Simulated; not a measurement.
Level of theory: DFT PBE, scalar-relativistic, plane waves, PAW. Settings: cutoff 420 eV, Γ-centred meshes spaced at most about 0.3 Å⁻¹, and about 0.25 Å⁻¹ or finer for metals (2π included), Gaussian smearing. No spin polarisation.

These are static total energies at zero pressure.

Question: Which of these relaxed structures of Ti₂Cd is the lowest in energy?
A.

Space group I4/mmm (No. 139). a = 2.864 Å, b = 2.864 Å, c = 13.526 Å, α = 90.00°, β = 90.00°, γ = 90.00°
```json
{"atom": "Ti", "site": "4e", "symmetry": "4mm", "x": "0.0000", "y": "0.0000", "z": "0.3224"}
{"atom": "Cd", "site": "2a", "symmetry": "4/mmm", "x": "0.0000", "y": "0.0000", "z": "0.0000"}
```

B.

Space group Fm-3m (No. 225). a = 6.390 Å, b = 6.390 Å, c = 6.390 Å, α = 90.00°, β = 90.00°, γ = 90.00°
| atom | site | symmetry | x | y | z |
| --- | --- | --- | --- | --- | --- |
| Ti | 8c | -43m | 0.2500 | 0.7500 | 0.7500 |
| Cd | 4a | m-3m | 0.0000 | 0.0000 | 0.0000 |

C.

Space group P-3m1 (No. 164). a = 3.014 Å, b = 3.014 Å, c = 7.173 Å, α = 90.00°, β = 90.00°, γ = 120.00°
```
atom  site  symmetry       x       y       z
  Ti    2d       3m. 0.3333  0.6667  0.3504
  Cd    1a      -3m. 0.0000  0.0000  0.0000
```

D.

Space group Pmmn:1 (No. 59). a = 2.992 Å, b = 4.126 Å, c = 9.047 Å, α = 90.00°, β = 90.00°, γ = 90.00°
| atom | site | symmetry | x | y | z |
| --- | --- | --- | --- | --- | --- |
| Ti | 2b | mm2 | 0.0000 | 0.5000 | 0.9268 |
| Ti | 2b | mm2 | 0.0000 | 0.5000 | 0.2331 |
| Cd | 2b | mm2 | 0.0000 | 0.5000 | 0.5902 |

Answer: A. The next of these, C, lies 70 meV/atom higher. Forms: A I4/mmm; C P-3m1; D Pmmn; B fluorite type, Fm-3m. Counting all near atoms (those within 1.25 times the shortest distance at each site; a plus sign parts nearer from farther groups): A has Ti 12, Cd 12; C has Ti 12, Cd 12; D has Ti 12, Cd 12; B has Ti 4+6, Cd 8. Origin: A, reached from a cell as deposited in COD, among other starts; B, C and D, invented.

For metals, differences of a few meV/atom aren't resolved. Cells relaxed within their symmetry can be saddle points. Some structure types and database cells were kept out of the candidates from the start, so a known form may be missing.
